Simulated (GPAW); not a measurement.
Crystal: BaHCl.

```
CELL_PARAMETERS angstrom
4.40800 0.00000 0.00000
0.00000 4.40800 0.00000
0.00000 0.00000 7.20200
ATOMIC_POSITIONS crystal
Ba 0.50000 0.00000 0.78500
Ba 0.00000 0.50000 0.21500
Cl 0.50000 0.00000 0.35000
Cl 0.00000 0.50000 0.65000
H 0.50000 0.50000 0.00000
H 0.00000 0.00000 0.00000
```

Base run:

- Program: GPAW 26.7.0
- Functional: PBE
- Potentials or basis: GPAW PAW data sets (gpaw-data 1.2.1)
- Cutoff: 600 eV
- Basis: pw
- k mesh: 6 × 6 × 4
- Occupations: fermi-dirac, width 0.05 eV
- Spin: no spin polarisation

Its results: band gap on the k mesh 3.29 eV, direct; pressure 0.8 GPa; largest force 0.377 eV/Å.

The run is repeated on the same cell with these changes: functional from PBE to r2SCAN; k mesh from 6 × 6 × 4 to 5 × 5 × 3. What comes out?

Band gap on the k mesh 3.87 eV, indirect (least direct gap 3.93 eV); pressure 0.4 GPa; largest force 0.364 eV/Å.

Several settings changed at once, so the effect can't be laid on one alone.

Caveats: spin-orbit coupling is left out, which moves the levels of the heavy elements; the PAW data sets were made with another functional, which shifts forces and pressure a little (some runs); the mesh misses the band edges, which the band path finds closer together (some runs).

Wall time of the runs with 6 atoms in the input: PBE single point, 70 s; r2SCAN band structure, 9 min. They ran on one thread of Arm Neoverse V2. This isn't a like-for-like benchmark. The hosts were shared, so the times are rough.
